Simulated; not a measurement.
## GaN: energy along a strain

GaN, P6_3mc, a = 3.218 Å, c = 5.243 Å. The program: PBE, PAW, 420 eV, Γ-centred 12×12×6 mesh on 4 atoms, Gaussian smearing 0.05 eV; no spin polarisation. Cell vectors (Å): 3.218 0.000 0.000; -1.609 2.787 0.000; 0.000 0.000 5.243. The cell is strained by x per cent times the pattern (0 0 0 0 0 1) in the order xx yy zz yz xz xy (engineering shears), with fractional coordinates held. y is the free energy over the start, V0 = 11.758 Å³/atom. Symmetry makes y even in x. Points with a strain past 8.5 % were computed too (2) and aren't used here.

| x (%) | y (meV/atom) |
| --- | --- |
| -5.00 | 13.10 |
| 0.00 | 0.00 |
| 1.25 | 0.83 |
| 2.50 | 3.28 |
| 3.75 | 7.37 |
| 6.25 | 20.47 |
| 7.50 | ? |

**Question.** Fit y = c2 x² + c4 x⁴ to the other rows, get the stiffness along the pattern, and predict the missing energy.

**Answer.** Least squares on the rows shown. y = 0.52428 x² − 7.0774×10⁻⁶ x⁴. The clamped-ion stiffness p·C·p = 2 × 5.243 eV × 160.2 / 11.758 Å³ = 143 GPa, which is C66 in these axes. At x = 7.50 the fit asked for gives 29.47 meV/atom. The run gave 29.50 meV/atom, so the fit is 0.03 meV/atom too low, a small miss on the scale of the series.

Run times: 9 of the runs behind this (PBE single point; inputs of 4 atoms) took 2.7 to 15 s of wall time each (median 12 s), on 1 to 2 threads of Arm Neoverse V2 or Intel Xeon 6975P-C (Granite Rapids). The hosts were shared with other jobs. The program was a development build.
